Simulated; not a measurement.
# Ca: a single-point run

The task is a single-point run on Ca.

Method: Kohn-Sham DFT, with the functional, basis and potentials that each input names.

1 further run of the same task is left out (it didn't finish).

### 1 The system as given

Symmetry: I4/mmm, No. 139, tetragonal system. The conventional cell has a = 4.430 Å, b = 4.430 Å, c = 4.412 Å, α = 90.00°, β = 90.00°, γ = 90.00°. Ca (site symmetry 4/mmm) is surrounded by 8 Ca at 3.83 Å.

As a file:

```
CELL_PARAMETERS angstrom
-2.21489 2.21489 2.20621
2.21489 -2.21489 2.20621
2.21489 2.21489 -2.20621
ATOMIC_POSITIONS crystal
Ca 0.50000 0.50000 0.00000
```

### 2 The calculation

input.yaml reads:

```yaml
crystal:
  lattice:
    - [-2.21489111864, 2.21489111864, 2.20621304036]
    - [2.21489111864, -2.21489111864, 2.20621304036]
    - [2.21489111864, 2.21489111864, -2.20621304036]
  atoms:
    - { symbol: Ca, position: [0.5, 0.5, 0.0] }
kpoints:
  mp_grid: { grid: [12, 12, 12] }
scf:
  occupations: { method: fermi_dirac, width: 0.05 }
  max_iter: 100
hamiltonian:
  xc: r2scan
  pseudopotentials: { kind: all_electron, lapw: { basis_error: 0.001 } }
  hubbard: { sites: [{ species: Ca, l: p, u_eff: -5.0 }] }
output:
  forces: true
  stress: true
  eigenvalues: true
  eigenstates:
    nscf_kmesh: { grid: [20, 20, 20] }
    de_dk: true
    e_range: [-14, 14]
  optics:
    e_range: [0, 20]
    de: 0.2
    sigma: 0.2
    bands: { spectra_wanted_up_to: 20 }
    nscf_kmesh: { grid: [20, 20, 20] }
    drude_damping: 0.2
checkpoint:
  write: ck
  write_wavefunctions: false
```

The run is started by

```sh
dft run input.yaml --threads 1 --pin off --max-ram 3072MiB --backend cpu --events-out ev --progress --plain --runs-dir out
```

Q: Will this input give a usable result? If not, why, and what should change?

The run converged and reported no error, with warnings (optics on partly filled bands). That alone doesn't make the input a sound one.

The suspect setting: hamiltonian.hubbard.sites is [{species: Ca, l: p, u_eff: -5.0}]. A U of this value distorts the shell's occupations and the levels near the Fermi energy.

Run again and compare: delete hamiltonian.hubbard.sites.

Time and hardware: of two timed runs behind this, the shorter took 69 s of wall time and the longer 86 s, on one thread of Arm Neoverse V2. Of these: r2SCAN band structure, 69 s. The hosts were shared with other jobs. The program was a development build.
